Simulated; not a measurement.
This log comes from an electronic-structure code, run on a 6-atom cell of ZrO₂ started from a crystallographic database. The cell was relaxed with r2SCAN and then strained (uniaxial -3.01 % along y, other directions held), with the atoms relaxed again with r2SCAN; k points keep the names of the unstrained zone.

The cell given to it:
```xyz
6
Lattice="3.6010 0.0000 0.0000 0.0000 3.4926 0.0000 0.0000 0.0000 5.2272" Properties=species:S:1:pos:R:3 pbc="T T T"
Zr    0.0000    0.0000   -0.0107
Zr    1.8005    1.7463    2.6243
O     0.0000    1.7463    1.0582
O     0.0000    1.7463    3.6552
O     1.8005    0.0000    1.5554
O     1.8005    0.0000    4.1856
```

Output, abridged:
```
scf.n_extra_bands = 5 over 24 filled bands (N_el = 48.0): the run solves 29 bands
Functional definition: PBE
Crystal: 6 atoms, lattice volume = 65.743 Å³
Basis set: ecut = 420 eV, 1279 PW (Γ)
Bands: 29, of which v1, the nominal top of the filled ones, is band 24 counted from 1 (23 counted from 0)
Symmetry: 8 space group operations
Space group: Pmmn (ITA 59)
k-points: 100 of 384
preconditioner: auto → Resta (q_TF=auto, 2.589 Å⁻¹)  ε∞=4.3  [insulator: Δε(μ)=4.130 eV  σ=0.020 eV  ℏωp=30.4 eV]
SCF converged after 6 iterations
Free energy (F): -10647.708536 eV
Fermi energy:    13.742188 eV
--- Per-component energies (eV) ---
  E_band       = -122.574896
  E_kinetic    = 1380.722785
  E_local      = -2303.296403
  E_nonlocal   = 343.222200
  E_hartree    = 762.435212
  E_xc         = -625.167939
  E_vxc        = -767.341065
  E_paw        = -6538.431270
  E_vpaw       = -300.759371
  E_ewald      = -3667.203204
--- Forces (eV/Å), atoms counted from 1 ---
  atom   1  Zr      0.00000      0.00000    -0.01137
  atom   2  Zr      0.00000      0.00000      0.01137
  atom   3  O       0.00000      0.00000      0.03950
  atom   4  O       0.00000      0.00000      0.01771
  atom   5  O       0.00000      0.00000    -0.03950
  atom   6  O       0.00000      0.00000    -0.01771
--- Stress (GPa, compression-positive) ---
       11.120871       0.000000       0.000000
        0.000000      15.930737       0.000000
        0.000000       0.000000       6.309576
  P = ⅓ Tr σ = 11.1204 GPa (111.204 kbar)
--- Band table (eV; the first three rows and the last of 100) ---
  k-point 0: bands = […, 10.1957, 10.4273, 10.7844, 11.3054, 11.4767, 11.5977, 15.7980, 16.2281, 16.8629, 16.9899, …]
  k-point 1: bands = […, 10.3676, 10.5159, 10.6579, 10.9017, 11.4958, 11.6163, 15.8658, 16.3342, 16.8950, 16.8976, …]
  k-point 2: bands = […, 9.4040, 9.9312, 10.9280, 10.9934, 11.5326, 11.6542, 16.0579, 16.5942, 16.6498, 16.9430, …]
  k-point 99: bands = […, 9.8480, 9.8480, 10.2417, 10.2417, 11.6137, 11.6137, 17.0001, 17.0001, 17.2601, 17.2601, …]
```

bands.tsv, columns around the gap (it counts bands from 0):
```tsv
# k_distance	band_19	band_20	band_21	band_22	band_23	band_24	band_25	band_26	band_27
# fermi_ev = 13.742188
# [0, 0, 0] at k_distance = 0.000000
# [0, 0.5, 0] at k_distance = 0.899490
# [0.5, 0.5, 0] at k_distance = 1.771906
# [0, 0, 0.5] at k_distance = 3.161657
# [0, 0.5, 0.5] at k_distance = 4.061147
# [0.5, 0.5, 0.5] at k_distance = 4.933563
# levels_relative_to = fermi_ev
0.000	-3.315	-2.958	-2.437	-2.266	-2.145	2.056	2.486	3.121	3.248
0.899	-4.327	-3.583	-3.583	-2.445	-2.445	2.593	2.593	3.303	3.303
1.772	-3.210	-3.204	-3.204	-2.452	-2.452	3.195	3.195	3.287	3.287
3.162	-4.941	-2.649	-2.612	-2.193	-2.069	2.573	2.624	3.097	3.118
4.061	-4.010	-3.507	-3.507	-3.007	-3.007	2.635	2.635	2.703	2.703
4.934	-3.894	-3.501	-3.501	-2.128	-2.128	3.258	3.258	3.518	3.518
```
In order the rows are Γ, X, M, Z, R, A.

Q: Reconstruct the input.

A:
```yaml
crystal:
  # lattice and atoms as above
kpoints:
  mp_grid: { grid: [8, 8, 6] }
  band_path:
    path:
      - [0.0, 0.0, 0.0]
      - [0.0, 0.5, 0.0]
      - [0.5, 0.5, 0.0]
      - [0.0, 0.0, 0.5]
      - [0.0, 0.5, 0.5]
      - [0.5, 0.5, 0.5]
    npoints: 1
hamiltonian:
  xc: pbe
scf:
  occupations: { method: fermi_dirac, width: 0.02 }
  n_extra_bands: 5
output:
  forces: true
  stress: true
  eigenvalues: true
```
A single point prints forces and stress when the output block asks for them. Keys that only write grids to files are left aside. Not every key shows in the log; this is the file that was used.

Run as `dft run input.yaml --threads 4 --pin off --max-ram 4608MiB --backend cpu --events-out ev --progress --plain --runs-dir out`. Wall time 3.9 s on 4 threads of Arm Neoverse V1 (shared host), load about 0.5 per core; peak host memory 0.46 GiB.

The values are computed, spin-unpolarised, and not measurements.
